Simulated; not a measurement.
Gd₂SO₂ in the Ce2O2S-type structure

**The experiment.** The Crystallography Open Database holds a measured cell of trigonal Gd2SO2 (space group P-3m1) at 293 K (2022, doi:10.1021/acs.chemmater.1c04105): a, c = 3.853, 6.666 Å, 17.15 Å³/atom.

Level of theory: DFT, HSE06, scalar-relativistic, collinear spin; plane waves to 420 eV with PAW datasets, 6×6×4 k-mesh, Gaussian smearing of 0.05 eV. The datasets are the program's generated set soft_2.

Space group P-3m1 (No. 164). a = 3.853 Å, b = 3.853 Å, c = 6.663 Å, α = 90.00°, β = 90.00°, γ = 120.00°
| atom | site | symmetry | x | y | z |
| --- | --- | --- | --- | --- | --- |
| Gd | 2d | 3m. | 0.3333 | 0.6667 | 0.2811 |
| O | 2d | 3m. | 0.3333 | 0.6667 | 0.6295 |
| S | 1a | -3m. | 0.0000 | 0.0000 | 0.0000 |

The start was a prototype's sites filled with these elements; the Crystallography Open Database holds the compound in this structure.

Magnetic state: ferromagnetic, site spin moments Gd 6.88 μB.

The cell above was scaled in volume, with shape and fractional positions held, so the bulk modulus is an upper bound. Energies are counted from the cell above.

The volume is at zero pressure for this level.

```
V (Å³/atom)  ΔE (meV/atom)  P from the stress (GPa)
     16.446          11.81                     5.72
     16.789           2.81                     2.71
     17.131           0.00                     0.00
     17.474           2.66                    -2.45
     17.816          10.29                    -4.66
```

Problem. Do the energies and the pressures agree? Compare −ΔE/ΔV between neighbouring points (1 meV/Å³ = 0.1602 GPa) with the mean of their pressures.

Solution. 
```
interval (Å³/atom)  −ΔE/ΔV (GPa)  mean P (GPa)
    16.45 to 16.79           4.2           4.2
    16.79 to 17.13           1.3           1.4
    17.13 to 17.47          -1.2          -1.2
    17.47 to 17.82          -3.6          -3.6
```
They differ by 0.04 GPa at most.

Problem. What do the two routes give for V0, B0 and B0′?

Solution. A third-order Birch–Murnaghan fit of the energies: V0 = 17.13 Å³/atom, B0 = 129 GPa, B0′ = 4.6. A polynomial of P in ln V, with B = −dP/d ln V at P = 0: V0 = 17.13 Å³/atom, B0 = 129 GPa, B0′ = 4.2. B0′ isn't converged to its last digit.

B0·V0 = 128.8 GPa × 17.13 Å³ = 13.77 eV/atom sets the scale: near the minimum ΔE ≈ ½ B0 V0 x², with x = V/V0 − 1, and a pressure of 1.3 GPa squeezes the volume by about 1 %. At the ends of the curve: x = −4.0 % predicts 11.0 meV/atom and the run gives 11.8; x = +4.0 % predicts 11.1 meV/atom and the run gives 10.3. The lopsidedness is anharmonic: atoms resist being pushed together more than being pulled apart.

**Comparison.** The computed cell (3.853, 6.663 Å, 17.13 Å³/atom) differs from the database's by −0.1 % in volume, about −0.0 % in length. Agreement this close is partly luck: the calculation is for a static lattice, the crystal has zero-point motion and thermal expansion.

Under the hybrid only the volume was relaxed: the cell's shape and the atoms' positions come from a cheaper relaxation on a coarse mesh. Spin–orbit coupling, which matters for such heavy elements, is left out. The run wasn't fully tested for a lower electronic state. Pressures of hybrids are less tightly converged. Site moments are of spin, integrated over atomic spheres. No antiparallel order was tried.

Time and hardware: 5 of the runs behind this (HSE06 single point; inputs of 5 atoms) took 2 to 17 min of wall time each (median 2.1 min), on 4 threads of Arm Neoverse V1. Launch command: `dft run input.yaml --threads 4 --pin off --max-ram 8192MiB --backend cpu --events-out ev --progress --plain --runs-dir out`. The hosts were shared, and the program was a development build.
